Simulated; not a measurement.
Set up this calculation, as the native input.

```
Task                : single point
Functional          : PBE
Potentials or basis : all-electron LAPW, scalar-relativistic
Cutoff              : 174 eV (chosen from the basis error)
Basis error allowed : 0.001 eV/atom
k mesh              : 8 × 8 × 8
Occupations         : fermi-dirac, width 0.05 eV
Spin                : no spin polarisation
```

Crystal: Li2S.

```
CELL_PARAMETERS angstrom
0.00000 2.84450 2.84450
2.84450 0.00000 2.84450
2.84450 2.84450 0.00000
ATOMIC_POSITIONS crystal
S 0.00031 0.99598 0.01572
Li 0.73735 0.74867 0.74925
Li 0.24848 0.25826 0.24479
```

The cell isn't the ideal one: atoms moved at random, drawn with an rms of 0.05 Å.

One way to write it, as run:

input.yaml

```yaml
crystal:
  lattice:
    - [0.0, 2.8445, 2.8445]
    - [2.8445, 0.0, 2.8445]
    - [2.8445, 2.8445, 0.0]
  atoms:
    - { symbol: S, position: [0.000306, -0.00402, 0.015719] }
    - { symbol: Li, position: [0.737352, 0.74867, 0.749246] }
    - { symbol: Li, position: [0.248476, 0.258259, 0.244794] }
kpoints:
  mp_grid: { grid: [8, 8, 8] }
scf:
  occupations: { method: fermi_dirac, width: 0.05 }
hamiltonian:
  xc: pbe
  pseudopotentials: { kind: all_electron, lapw: { basis_error: 0.001 } }
output:
  forces: true
  stress: true
  eigenvalues: true
  populations: true
```

Potentials or basis: all-electron LAPW, scalar-relativistic.

Run with:

```sh
$ dft run input.yaml --threads 2 --pin off --max-ram 6144MiB --backend cpu --events-out ev --progress --plain --runs-dir out
```

It gave:

| Property | Result |
| --- | --- |
| Pressure | 0.5 GPa |
| Largest force | 0.282 eV/Å |
| Band gap on the k mesh | 3.34 eV, indirect (least direct gap 4.24 eV) |
| Loewdin charges | S -1.15; Li +0.65 e |

Wall time 20 s on 2 threads of Arm Neoverse V1, on a shared host, peak memory 0.42 GiB.
